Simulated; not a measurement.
CeNi$_{5}$ in the program, settings compared

Run with:

```bash
dft run input.yaml --threads 1 --pin off --max-ram 2560MiB --backend cpu --events-out ev --progress --plain --runs-dir out
```

Input:

```yaml
crystal:
  lattice:
    - [4.910415, 0.0, 0.0]
    - [-2.455208, 4.252546, 0.0]
    - [0.0, 0.0, 4.019717]
  atoms:
    - { symbol: Ce, position: [0.0, 0.0, 0.0] }
    - { symbol: Ni, position: [0.3333, 0.6667, 0.0] }
    - { symbol: Ni, position: [0.6666, 0.3333, 0.0] }
    - { symbol: Ni, position: [0.5, 0.0, 0.5] }
    - { symbol: Ni, position: [0.5, 0.5, 0.5] }
    - { symbol: Ni, position: [0.0, 0.5, 0.5] }
  symmetry: { tolerance: 0.0003 }
kpoints:
  mp_grid: { grid: [4, 4, 5], shift: [0, 0, 0] }
magnetization:
  spin_polarized: false
scf:
  occupations: { method: fermi_dirac }
hamiltonian:
  pseudopotentials: { kind: paw }
  xc: pbe
basis:
  ecutwfc: 420
output:
  forces: true
  stress: true
  eigenvalues: true
relax:
  max_steps: 40
  cell: {}
```

Origin of the cell: a database entry, scaled a little.

The smearing width isn't typed, so it takes its default of 0.1 eV.

Output of this run (shortened):

```
SCF iter   1: F=—  HF=-35776.380346 eV  Δρ=6.73e-3  dr2=3.56e-2
SCF iter   2: F=—  HF=-35776.378783 eV  Δρ=3.34e-3  dr2=8.50e-3
SCF iter   3: F=—  HF=-35776.379054 eV  Δρ=4.41e-4  dr2=2.65e-4
SCF iter   4: F=—  HF=-35776.379045 eV  Δρ=2.30e-4  dr2=4.96e-5
SCF iter   5: F=—  HF=-35776.379032 eV  Δρ=1.39e-4  dr2=1.89e-5
SCF iter   6: F=—  HF=-35776.379031 eV  Δρ=4.08e-5  dr2=1.76e-6
SCF iter   7: F=—  HF=-35776.379031 eV  Δρ=1.04e-5  dr2=2.11e-7
SCF iter   8: F=-35776.379031 eV  HF=-35776.379031 eV  Δρ=4.67e-6  dr2=1.77e-8
relax step   1: F+E_penalty+E_count = -35776.379031 eV  Δ(F+E_penalty+E_count) = +0.000e0 eV  max|allowed force component| = 4.934e-17 eV/Å  Δτ_max = 0.0000 Å  P = -2.001 GPa  Ω = 83.939 Å³ […]
relax step   2: F+E_penalty+E_count = -35776.386082 eV  Δ(F+E_penalty+E_count) = -7.051e-3 eV  max|allowed force component| = 6.245e-17 eV/Å  Δτ_max = 0.0000 Å  P = -0.532 GPa  Ω = 83.087 Å³ […]
relax step   3: F+E_penalty+E_count = -35776.386906 eV  Δ(F+E_penalty+E_count) = -8.243e-4 eV  max|allowed force component| = 5.551e-17 eV/Å  Δτ_max = 0.0000 Å  P = +0.020 GPa  Ω = 82.787 Å³ […]
relax step   4: F+E_penalty+E_count = -35776.386935 eV  Δ(F+E_penalty+E_count) = -2.888e-5 eV  max|allowed force component| = 5.011e-17 eV/Å  Δτ_max = 0.0000 Å  P = -0.001 GPa  Ω = 82.802 Å³ […]
relax step   5: F+E_penalty+E_count = -35776.386705 eV  Δ(F+E_penalty+E_count) = +2.299e-4 eV  max|allowed force component| = 3.238e-17 eV/Å  Δτ_max = 0.0000 Å  P = +0.002 GPa  Ω = 82.802 Å³  stress off target by 3.27e-3 GPa […]
SCF 5 converged in 6 iterations: F = -35776.386705 eV  dr2 = 5.34e-11
basis re-selected at this cell: Δ(F+E_penalty+E_count) = +2.299e-4 eV, ΔP = +0.003 GPa vs the last step (what re-selecting the basis moved, of the pressure what is left beyond the Pulay corre […]
SCF converged after 6 iterations
Free energy (F): -35776.386705 eV
Harris-Foulkes:  -35776.386705 eV  (|F-HF|=4.37e-11)
Internal energy: -35776.131497 eV  (E = F + TS)
E sigma→0 (E₀):  -35776.259101 eV
Entropy (-TS):   -0.255208 eV (-42.535 meV/atom)
Fermi energy:    16.942969 eV
--- Per-component energies (eV) ---
  E_band       = -1487.273306
  E_kinetic    = 1793.594638
  E_local      = -20882.196886  (includes V_loc(G=0)·N_el)
  E_nonlocal   = 3128.474622
  E_hartree    = 8932.499402
  E_xc         = -651.069209
  E_vxc        = -799.421192  (∫ρ·V_xc dr)
  E_paw        = -13626.250233  (= ΣΔE_a)
  E_vpaw       = -2592.725392  (= ΣTr[D̂ρ^β])
  E_aug_tail   = 0.002507  (compensation charges beyond the density's cutoff)
  E_ewald      = -14471.186337
  E_smearing   = -0.255208  (= −TS)
  Σ components = -35776.386705   (vs F -35776.386705, Δ=0.00e0)
--- Forces (eV/Å), atoms counted from 1 ---
  atom   1  Ce    -0.000000    -0.000000     0.000000
  atom   2  Ni     0.000000     0.000000     0.000000
  atom   3  Ni    -0.000000    -0.000000     0.000000
  atom   4  Ni    -0.000000     0.000000     0.000000
  atom   5  Ni     0.000000     0.000000     0.000000
  atom   6  Ni     0.000000     0.000000     0.000000
  max |Σ_I F_I| component: 4.63e-18 eV/Å
--- Stress (GPa, compression-positive) ---
        0.001970      -0.000000       0.000000
       -0.000000       0.001970       0.000000
        0.000000       0.000000       0.003274
  P = ⅓ Tr σ = 0.0024 GPa (0.024 kbar)
--- Relaxed structure (4 steps of the walk, 4 accepted, 1 SCFs on fresh bases) ---
  F+E_penalty+E_count = -35776.386705 eV   max|allowed force component| = 3.238e-17 eV/Å   (the final SCF, on the basis selected at the relaxed cell)
  cell:  # Å, volume = 82.8021 Å³
    - [4.893737, 2.876e-7, 0.0]
    - [-2.446869, 4.238100, 0.0]
    - [0.0, 0.0, 3.992360]
  atoms:
    - { symbol: Ce, position: [-5.393e-18, 0.0, 0.0] }
    - { symbol: Ni, position: [0.333333, 0.666667, 0.0] }
    - { symbol: Ni, position: [0.666667, 0.333333, 0.0] }
    - { symbol: Ni, position: [0.5, 0.0, 0.500000] }
    - { symbol: Ni, position: [0.5, 0.500000, 0.500000] }
    - { symbol: Ni, position: [0.0, 0.500000, 0.500000] }
```

The same input was run again with these changes:

1. `crystal.symmetry` { tolerance: 0.0003 } → { detect: false }
2. `scf.mixing.algorithm` default → msr1; `scf.mixing.beta` default → 0.05
3. `scf.max_iter` default → 2

```tsv
run	end	SCF iterations	volume (Å³/atom)	max force component (eV/Å)	moment (μB)	ΔE(σ→0) (meV/atom)
base	converged	32	13.80	0.000	–	0
1	converged	34	13.80	0.000	–	0.00
2	converged	49	13.80	0.000	–	0.00
3	SCF not converged	2	–	–	–	–
```

Energies are compared only where functional, datasets, charge and starting cell are the same.

Caveats of the base run: f shells without a U or exact exchange are poorly placed; no spin polarisation, so a magnetic state may lie lower; no spin-orbit coupling, though heavy elements are present; the k mesh is coarse if the cell is a metal; the relaxation held the start's symmetry, so the end may be a saddle point.

Run 1: the displaced walk ended near the symmetry of the start; the program displaced the start to leave a saddle point.

The base run ran for 22 s on 1 thread of Arm Neoverse V1, on a shared host, peak memory 0.39 GiB, from the program's own first density.
